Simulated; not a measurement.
## What hybrid functionals make of LuCuS$_{2}$

Space group P3m1 (No. 156). a = 3.835 Å, b = 3.835 Å, c = 6.050 Å, α = 90.00°, β = 90.00°, γ = 120.00°
| atom | site | symmetry | x | y | z |
| --- | --- | --- | --- | --- | --- |
| Cu | 1c | 3m. | 0.6667 | 0.3333 | 0.3950 |
| Lu | 1b | 3m. | 0.3333 | 0.6667 | 0.0038 |
| S | 1c | 3m. | 0.6667 | 0.3333 | 0.7722 |
| S | 1a | 3m. | 0.0000 | 0.0000 | 0.2720 |

All runs: unnamed code, plane waves and PAW, scalar-relativistic (no spin–orbit coupling), 4×4×2 k-mesh, Gaussian smearing of 0.05 eV, no spin polarisation. Semilocal reference PBE: gap 1.33 eV, pressure 2.0 GPa. The hybrids carry no U.

Question: How do gap and pressure depend on the exact exchange?

Answer: 
```csv
functional,gap,pressure (GPa),cutoff (eV),core-seconds
HSE06-type hybrid with a screening parameter of 0.6 Å⁻¹,1.82 eV,2.7,420,28
PBE0-type hybrid with an exact-exchange fraction taken as 1/ε∞,2.12 eV,2.1,420,140
HSE06-type hybrid with an exact-exchange fraction of 0.2,2.17 eV,2.3,420,28
HSE06,2.39 eV,2.4,420,28
HSE06-type hybrid with a screening parameter of 0.15 Å⁻¹,2.55 eV,2.3,420,29
PBE0-type hybrid with an exact-exchange fraction of 0.2,2.73 eV,2.2,420,27
HISS,2.82 eV,2.0,420,38
PBE0-type hybrid with an exact-exchange fraction of 0.35,3.84 eV,2.4,420,30
```

In the PBE0 form the gap grows almost linearly with the exact-exchange fraction, by 0.72 eV for each tenth. The dielectric-dependent PBE0 form takes the fraction 0.115 = 1/ε∞, that is ε∞ = 8.7. On shared hosts the hybrid runs at the reference's cutoff took roughly 14 to 76 times the core time of the semilocal one on the same mesh, with some more bands.

Caveats: core times come from shared hosts and scatter; gaps are read on a coarse mesh; stress loosely converged; the structure was taken from the Materials Project database, whose cells are computed, and wasn't matched to a measured crystal.

The gap depends on the range of exact exchange as well as its amount: at a fraction of 0.2, going from the screened to the unscreened form raises it from 2.17 to 2.73 eV. In a sulfide of Cu⁺ and Lu³⁺, the valence edge is probably Cu 3d–S 3p antibonding and the conduction edge largely cation-derived. Nonlocal exchange lowers the filled states relative to the empty ones, and its long-range tail adds to this separation.

In a solid that tail should be weakened by the electronic screening, roughly as 1/ε∞. The unscreened hybrids with fractions of 0.2 and 0.35 exceed this limit and therefore probably open the gap too far. The dielectric-dependent form lands close to the screened hybrid with a fraction of 0.2, though the two distribute exchange differently over distance, so their agreement may be partly compensation.

Pressure doesn't follow the gap: HISS gives the second-largest gap but only the semilocal pressure. None of this establishes an optical onset, which would also require transition strengths and electron–hole attraction.

Hardware for the timed runs behind this: 4 threads of Intel Xeon 6975P-C (Granite Rapids). The machines were shared with other jobs. The program was a development build.
